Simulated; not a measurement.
A plane-wave DFT run (scalar-relativistic PAW potentials unless the input names others): input and command.

```yaml
crystal:
  lattice:
    - [4.3798021281, 0.0, 0.0]
    - [-2.189901064, 3.7930199065, 0.0]
    - [0.0, 0.0, 7.1079608629]
  atoms:
    - { symbol: Ga, position: [0.6666666667, 0.3333333333, 0.5003538058] }
    - { symbol: Ga, position: [0.3333333333, 0.6666666667, 0.0003538058] }
    - { symbol: Sb, position: [0.6666666667, 0.3333333333, 0.8745461942] }
    - { symbol: Sb, position: [0.3333333333, 0.6666666667, 0.3745461942] }
basis:
  ecutwfc: 420
  ecutrho_ratio: 1
kpoints:
  mp_grid: { grid: [12, 12, 8] }
hamiltonian:
  xc: pbe
scf:
  occupations: { method: gaussian, width: 0.15 }
  max_iter: 60
output:
  forces: true
  eigenvalues: true
  stress: true
```

```bash
dft run input.yaml --threads 2 --pin off --max-ram 5120MiB --backend cpu --events-out ev --progress --plain --runs-dir out
```

Abridged log:
```
Pseudopotentials: kind: paw
Pseudopotential: Ga, paw, valence charge 13, recommended cutoff 420 eV (normal)
Pseudopotential: Sb, paw, valence charge 15, recommended cutoff 420 eV (normal)
Functional definition: PBE
Crystal: 4 atoms, lattice volume = 118.082 Å³
Basis set: ecut = 420 eV, 2321 PW (Γ), exchange–correlation on 48×48×72 points (8 copies of the dense FFT grid, shifted against one another)
Bands: 34, of which v1, the nominal top of the filled ones, is band 28 counted from 1 (27 counted from 0)
Symmetry: 12 space group operations
Space group: P63mc (ITA 186), of the structure as read, at distance tolerance 4.9e-5 Å
k-points: 95 of 1152 (time reversal used)
Initial density: superposition of atomic densities (neutral atoms: chi_scale 0, normalization atom), corrected by the library's trained network
Initial wavefunctions: pseudopotential atomic-orbital guess
Functional: x = pbe(κ = 0.804, μ = 0.21951497), c = pbe(β = 0.06672455)
SCF iter   1: F=—  HF=-20539.388641 eV  |F-HF|=—  |Δ(HF+E_count)|=         —  Δρ=4.05e-3  dr2=8.27e-3  ethr=1.77e-3  ⟨swp⟩=6.1  Hψ=13160  notcnv=0
SCF iter   2: F=—  HF=-20539.384641 eV  |F-HF|=—  |Δ(HF+E_count)|=   4.00e-3  Δρ=1.01e-3  dr2=7.51e-4  ethr=1.48e-5  ⟨swp⟩=2.0  Hψ=5332  notcnv=0
SCF iter   3: F=—  HF=-20539.384355 eV  |F-HF|=—  |Δ(HF+E_count)|=   2.86e-4  Δρ=7.12e-4  dr2=2.59e-4  ethr=1.34e-6  ⟨swp⟩=2.0  Hψ=4821  notcnv=0
SCF iter   4: F=—  HF=-20539.384448 eV  |F-HF|=—  |Δ(HF+E_count)|=   9.25e-5  Δρ=2.89e-4  dr2=5.93e-5  ethr=4.62e-7  ⟨swp⟩=2.0  Hψ=3633  notcnv=0
SCF iter   5: F=—  HF=-20539.384540 eV  |F-HF|=—  |Δ(HF+E_count)|=   9.28e-5  Δρ=6.76e-5  dr2=2.90e-6  ethr=1.06e-7  ⟨swp⟩=3.0  Hψ=5741  notcnv=0
SCF iter   6: F=—  HF=-20539.384542 eV  |F-HF|=—  |Δ(HF+E_count)|=   1.91e-6  Δρ=1.22e-5  dr2=1.59e-7  ethr=5.18e-9  ⟨swp⟩=2.0  Hψ=5773  notcnv=0
SCF iter   7: F=-20539.384542 eV  HF=-20539.384542 eV  |F-HF|=1.82e-8  |Δ(HF+E_count)|=   4.67e-9  Δρ=5.29e-6  dr2=2.51e-8  ethr=1.79e-10  ⟨swp⟩=8.7  Hψ=13669  notcnv=0
SCF 1 converged in 7 iterations: F = -20539.384542 eV  dr2 = 2.51e-8
SCF converged after 7 iterations
Free energy (F): -20539.384542 eV
Harris-Foulkes:  -20539.384542 eV  (|F-HF|=1.82e-8)
Internal energy: -20539.383590 eV  (E = F + TS)
E sigma→0 (E₀):  -20539.384066 eV
Entropy (-TS):   -0.000953 eV (-0.238 meV/atom)
Fermi energy:    7.454640 eV
--- Forces (eV/Å), atoms counted from 1 ---
  atom   1  Ga     0.00000000     0.00000000    -0.16687922
  atom   2  Ga     0.00000000     0.00000000    -0.16687922
  atom   3  Sb     0.00000000     0.00000000     0.16697406
  atom   4  Sb     0.00000000     0.00000000     0.16697406
--- Stress (GPa, compression-positive) ---
       15.902675       0.000000       0.000000
        0.000000      15.902675       0.000000
        0.000000       0.000000      20.485037
  P = ⅓ Tr σ = 17.4301 GPa (174.301 kbar)
```

Question: Find the fault.

Answer: The fault is a density cutoff too low for products of the waves, which reach up to 4 times the waves' cutoff (basis.ecutrho_ratio: not typed → 1, the first being the value of the sound run). Setting it back cures it. The log, from which this was withheld above, says: «Warning: basis.ecutrho_ratio = 1 (ecutrho = 420 eV) is below the records' recommended 1680 eV» «settings of this run that can trade accuracy for cost: basis.ecutrho_ratio < 4. Do not mix this run's numbers with those of runs without the same settings; the input reference describes each key» The run converged all the same, with an energy at zero smearing 942 meV/atom below the reference's, pressure 17.43 GPa, largest force 0.167 eV/Å, no gap on the mesh, so convergence alone doesn't show that an input is right. A reference run from the same start on usual settings converged with pressure 0.72 GPa, largest force 0.115 eV/Å, no gap on the mesh.

The run took 19 s on 2 threads of Intel(R) Xeon(R) Processor @ 2.70GHz, with other jobs on the host, peak memory 0.54 GiB.